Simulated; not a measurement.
## Vibrational response of TiH₂ at 3 GPa

Theory: DFT PBEsol, scalar-relativistic, plane waves, PAW. Settings: 420 eV plane-wave cutoff, Γ-centred 20×20×20 mesh, Fermi-Dirac smearing of 0.15 eV. No spin polarisation. Phonons by linear response, acoustic sum rule imposed.

The cell, relaxed at 3 GPa:
```
CELL_PARAMETERS angstrom
-1.53881 1.53881 2.17574
1.53881 -1.53881 2.17574
1.53881 1.53881 -2.17574
ATOMIC_POSITIONS crystal
Ti 0.00000 0.00000 0.00000
H 0.75000 0.25000 0.50000
H 0.25000 0.75000 0.50000
```

In a metal, frequencies and elastic constants depend on the k mesh and the smearing, soft modes and shear constants most.

Optical modes at Γ; i marks an imaginary frequency:
| frequency (meV) | degeneracy |
| --- | --- |
| 147.2 | 2 |
| 147.2 | 1 |
| 166.3 | 2 |
| 166.3 | 1 |

All 6 optical modes at Γ are real: no displacement of atoms at fixed cell lowers the energy to second order. Strains and modes at other wave vectors aren't tested by this run.

Cost: 1 run of about 1.6 core-minutes, on Arm Neoverse V2 (shared hosts).